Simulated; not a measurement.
Crystal: MnO.

```
Mn O
1.0
     0.00000    2.22391    2.22391
     2.22391    0.00000    2.22391
     2.22391    2.22391    0.00000
Mn O
1 1
Direct
  0.00000 0.00000 0.00000
  0.50000 0.50000 0.50000
```

The cell is a database's computed one.

Base run:

- Program: an electronic-structure code
- Functional: PBE
- Potentials or basis: built-in PAW
- Cutoff: 420 eV (not typed: the program's choice for these potentials)
- k mesh: 10 × 10 × 10
- Occupations: fermi-dirac, width 0.05 eV
- Spin: collinear spin, ferromagnetic start
- Starting moments: [4.0, 0.0] μB

Its results: band gap on the k mesh none (metal or under the smearing width); pressure 0.1 GPa.

Q: The run is repeated on the same cell with these changes: spin from collinear spin, ferromagnetic start to no spin polarisation. What comes out?

A: Band gap on the k mesh none (metal or under the smearing width); pressure -33.9 GPa.

Caveats: semilocal functionals often make such compounds metallic where correlation or magnetic order opens a gap, which also shifts bond lengths; a cell with one magnetic atom can't hold antiferromagnetic order, which such compounds often take (some runs); the pressure on the cell as given is tens of GPa (some runs); an odd number of electrons without spin polarisation forces a metal (some runs); a magnetic or distorted state may lie lower (some runs).

Time and hardware: of two timed runs behind this (PBE single point; inputs of 2 atoms), the shorter needed 0.82 s of wall time and the longer 2.9 s, on 2 threads of Arm Neoverse V1. Launch command: `dft run input.yaml --threads 2 --pin off --max-ram 5632MiB --backend cpu --events-out ev --progress --plain --runs-dir out`. The hosts were shared, so the times are rough. The program was a development build.
